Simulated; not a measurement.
## CaAl4Si2H2O12, one structure, two calculations

Cell: a computed structure from the Materials Project (it need not be an observed phase), taken as it stands.

```cif
data_CaAl4Si2H2O12
_symmetry_space_group_name_H-M 'Cc'
_symmetry_Int_Tables_number 9
_cell_length_a 5.1535
_cell_length_b 8.9336
_cell_length_c 19.4143
_cell_angle_alpha 90.000
_cell_angle_beta 95.614
_cell_angle_gamma 90.000
loop_
_atom_site_label
_atom_site_type_symbol
_atom_site_symmetry_multiplicity
_atom_site_Wyckoff_symbol
_atom_site_fract_x
_atom_site_fract_y
_atom_site_fract_z
Ca Ca 4 a 0.4992 0.5932 0.7492
Al3 Al 4 a 0.5481 0.7433 0.3576
Al5 Al 4 a 0.7498 0.0823 0.9990
Al7 Al 4 a 0.2506 0.9151 0.9991
Al9 Al 4 a 0.4624 0.9294 0.6404
Si11 Si 4 a 0.5351 0.9267 0.8543
Si13 Si 4 a 0.4526 0.7415 0.1439
H15 H 4 a 0.6371 0.3452 0.4381
H17 H 4 a 0.3666 0.6568 0.5613
O19 O 4 a 0.5472 0.4376 0.4474
O21 O 4 a 0.4564 0.5652 0.5508
O23 O 4 a 0.2333 0.1028 0.3193
O25 O 4 a 0.7872 0.8926 0.6786
O27 O 4 a 0.7115 0.2153 0.3304
O29 O 4 a 0.4635 0.0518 0.0514
O31 O 4 a 0.5436 0.9401 0.9386
O33 O 4 a 0.3917 0.7449 0.0595
O35 O 4 a 0.6229 0.2503 0.9467
O37 O 4 a 0.3620 0.9007 0.1776
O39 O 4 a 0.6375 0.0829 0.8207
O41 O 4 a 0.2673 0.2200 0.1676
```

One atom of each set is listed; the run and its k-mesh use a cell of 42 atoms with edges of 5.16, 5.16, 19.41 Å.

First run. Method: Kohn–Sham DFT, PBE, plane waves and PAW, scalar-relativistic, 420 eV cutoff, Γ-centred 5×5×1 k-points, Fermi–Dirac smearing 0.02 eV.

| site | V_zz (10²¹ V/m²) | η |
| --- | --- | --- |
| Ca | -0.85 | 0.75 |
| Al5 | 1.83 | 0.15 |
| Al7 | -1.89 | 0.07 |
| Si11 | -0.94 | 0.66 |
| Si13 | -0.92 | 0.56 |
| H15 | 4.17 | 0.05 |
| H17 | 4.19 | 0.05 |
| O19 | 12.30 | 0.50 |
| O21 | 12.32 | 0.50 |
| O23 | 5.42 | 0.96 |
| O27 | 5.61 | 0.80 |
| O29 | -4.79 | 0.31 |
| O35 | -4.78 | 0.28 |
| O41 | 5.62 | 0.80 |

Second run. The same atoms and settings, except that the functional is r2SCAN and the cutoff is 500 eV.

**Question.** Given the first result, estimate the second.

**Answer.** 

```csv
site,V_zz,η,change of V_zz
Ca,-0.88,0.75,-0.03
Al5,1.77,0.14,-0.06
Al7,-1.89,0.08,0.00
Si11,-0.95,0.66,-0.01
Si13,-0.93,0.54,-0.01
H15,4.09,0.05,-0.08
H17,4.11,0.06,-0.08
O19,12.78,0.48,+0.48
O21,12.80,0.47,+0.48
O23,5.37,0.93,-0.05
O27,5.54,0.80,-0.07
O29,-4.64,0.28,+0.15
O35,-4.63,0.26,+0.15
O41,5.55,0.80,-0.07
```

The largest change of V_zz is on O19, from 12.30 to 12.78. In per cent, |V_zz| changes by +3 on Ca, -3 to 0 on Al, +1 on Si, -2 on H, -3 to +4 on O (all sites that start above 0.5). The table leaves out 7 of the 21 sites, with |V_zz| up to 6.22; their tensors move by 0.11 at most along any direction. The statements above cover all sites.

For the second run: At this cell the r2SCAN pressure is -6 GPa, so with r2SCAN the cell would shrink if it were relaxed. The entry's cell may itself be off. The largest force is 0.5 eV/Å, so the atoms aren't at the calculated equilibrium and relaxing them would move these values. With these PAW files V_zz is typically within 2 to 3 % of all-electron values, but misses above 10 % occur on Al.

Cost: of two timed runs behind this (inputs of 42 atoms), the shorter took 84 s of wall time and the longer 2.8 min, on one thread of Intel Xeon Platinum 8259CL (Skylake/Cascade Lake). Launch command: `dft run input.yaml --threads 1 --pin off --max-ram 2560MiB --backend cpu --events-out ev --progress --plain --runs-dir out`. The hosts were shared with other jobs. The program was a development build.
